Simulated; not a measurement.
## Ba: the effect of target pressure

The system is Ba.

```
Ba
1.0
    -2.50650    2.50650    2.50650
     2.50650   -2.50650    2.50650
     2.50650    2.50650   -2.50650
Ba
1
Direct
  0.00000 0.00000 0.00000
```

Alike in all runs:

| Property | Result |
| --- | --- |
| Program | unnamed code |
| Task | relaxation of cell and atoms |
| Functional | r2SCAN |
| Potentials or basis | built-in PAW |
| Cutoff | 500 eV (not typed: the program's choice for these potentials) |
| k mesh | 8 × 8 × 8 |
| Occupations | fermi-dirac, width 0.05 eV |
| Spin | no spin polarisation |

Each run relaxes the cell or the atoms first.

Question: One run gave: relaxed volume 64.72 Å³/atom. Which target pressure did it use?
A. 10 GPa
B. 2 GPa
C. 30 GPa
D. 0 GPa
E. 5 GPa

Answer: D.

```tsv
target pressure	relaxed volume (Å³/atom)
0 GPa	64.72
2 GPa	54.29
5 GPa	44.97
10 GPa	36.43
20 GPa	28.59
30 GPa	24.24
```

Caveats: the plane-wave basis is chosen anew once the cell has moved, so the energies of steps on either side of that aren't comparable; the PAW data sets come from PBE, with cores solved anew for the run's functional, which leaves a small shift of forces and pressure; the volume moved by over 15 % (some runs).

Runs at the PBE level aren't shown here.

Run times: 6 timed runs behind this (r2SCAN cell relaxation) took 6.7 to 16 s of wall time each (median 9.7 s), on 2 threads of Arm Neoverse V2. Launch command: `dft run input.yaml --threads 2 --pin off --max-ram 5632MiB --backend cpu --events-out ev --progress --plain --runs-dir out`. The hosts were shared, so the times are rough. The program was a development build.
